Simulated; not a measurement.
**Does relaxation matter for the field gradients of SiO2?**

Start: a computed structure from the Materials Project (it need not be an observed phase).

Space group R-3:H (No. 148); a = 12.4918, c = 7.1126 Å, γ = 120.00°.

```
site  Wyckoff  site symmetry       x       y       z
  Si      18f              1  0.5853  0.6860  0.6290
  O7      18f              1  0.9604  0.6065  0.5766
  O8      18f              1  0.4386  0.1995  0.3956
```

One atom of each set is listed; the run and its k-mesh use a cell of 18 atoms with edges of 7.59, 7.59, 7.59 Å.

Method: Kohn–Sham DFT, PBE, plane waves and PAW, scalar-relativistic, 420 eV cutoff, Γ-centred 4×4×4 k-points, Fermi–Dirac smearing 0.02 eV.

The largest force at the start is 0.31 eV/Å. Relaxing the ions at fixed cell moves them by 0.072 Å at most (atom 10, O) and 0.050 Å rms.

```
site  moved (Å)          first shell before                first shell after  V_zz before (10²¹ V/m²)  η before
  Si      0.032               4 O at 1.61 Å               4 O at 1.62–1.63 Å                    -0.81      0.27
  O7      0.072  2 Si at 1.61 Å, angle 149°  2 Si at 1.62–1.63 Å, angle 146°                     9.44      0.14
  O8      0.037  2 Si at 1.61 Å, angle 146°  2 Si at 1.62–1.63 Å, angle 144°                     9.32      0.18
```

Question: How do the gradients change?

Answer: 

```tsv
site	V_zz after	η after	change of V_zz
Si	-0.69	0.11	+0.12
O7	9.65	0.17	+0.21
O8	9.53	0.22	+0.21
```

The largest change of V_zz is on O8, from 9.32 to 9.53. In per cent, |V_zz| changes by -15 on Si, +2 on O (all sites that start above 0.5). Where |V_zz| stays above 0.1, η moves most on Si, from 0.27 to 0.11.

Time and hardware: of two timed runs behind this (inputs of 18 atoms), the shorter took 13 s of wall time and the longer 40 s, on one thread of Intel Xeon 6975P-C (Granite Rapids). Launch command: `dft run input.yaml --threads 1 --pin off --max-ram 2560MiB --backend cpu --events-out ev --progress --plain --runs-dir out`. The hosts were shared, and the program was a development build.
